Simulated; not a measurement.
Wanted: the native input for a run.

* Task: relaxation of cell and atoms
* Functional: LDA
* Potentials or basis: built-in PAW
* Cutoff: 420 eV (not typed: the program's choice for these potentials)
* k mesh: 8 × 8 × 8
* Occupations: fermi-dirac, width 0.05 eV
* Spin: no spin polarisation

The system is GaGeTe.

```
Te Ge Ga
1.0
     2.03608    1.17553   12.00491
    -2.03608    1.17553   12.00491
     0.00000   -2.35107   12.00491
Te Ge Ga
2 2 2
Direct
  0.88637 0.88637 0.88637
  0.11363 0.11363 0.11363
  0.67776 0.67776 0.67776
  0.32224 0.32224 0.32224
  0.74541 0.74541 0.74541
  0.25459 0.25459 0.25459
```

The cell is a database's computed one.

One way to write it, as run:

input.yaml

```yaml
crystal:
  lattice:
    - [2.0360825463, 1.1755328062, 12.0049082522]
    - [-2.0360825463, 1.1755328062, 12.0049082522]
    - [0.0, -2.3510656124, 12.0049082522]
  atoms:
    - { symbol: Te, position: [0.88636525, 0.88636525, 0.88636525] }
    - { symbol: Te, position: [0.11363475, 0.11363475, 0.11363475] }
    - { symbol: Ge, position: [0.67776313, 0.67776313, 0.67776313] }
    - { symbol: Ge, position: [0.32223687, 0.32223687, 0.32223687] }
    - { symbol: Ga, position: [0.74540703, 0.74540703, 0.74540703] }
    - { symbol: Ga, position: [0.25459297, 0.25459297, 0.25459297] }
hamiltonian:
  xc: lda
  pseudopotentials: { kind: paw }
kpoints:
  mp_grid: { grid: [8, 8, 8] }
scf:
  occupations: { method: fermi_dirac, width: 0.05 }
output:
  forces: true
  stress: true
  eigenvalues: true
relax:
  f_tol: 0.01
  max_steps: 40
  cell: { stress_tol: 0.05 }
```

Potentials or basis: built-in PAW.

The run is started by

```console
$ dft run input.yaml --threads 2 --pin off --max-ram 5632MiB --backend cpu --events-out ev --progress --plain --runs-dir out
```

It gave:

| Quantity | Value |
| --- | --- |
| Relaxed volume | 26.47 Å³/atom |
| Relaxed cell | a = 11.620 Å, b = 11.620 Å, c = 11.620 Å, α = 19.89°, β = 19.89°, γ = 19.89° |
| Space group after relaxing (to 0.05 Å) | R-3m (No. 166) |
| Energy gained by relaxing | 13.4 meV/atom |
| Ionic steps | 6 |
| Pressure after relaxing | 0.0 GPa |
| Largest force after relaxing | 0.006 eV/Å |
| Band gap on the k mesh | none (metal or under the smearing width) |

Caveat: the plane-wave basis is chosen anew once the cell has moved, so the energies of steps on either side of that aren't comparable; the PAW data sets come from PBE, with cores solved anew for the run's functional, which leaves a small shift of forces and pressure.

It took 93 s on 2 threads of Arm Neoverse V2 (shared host), peak memory 0.72 GiB.
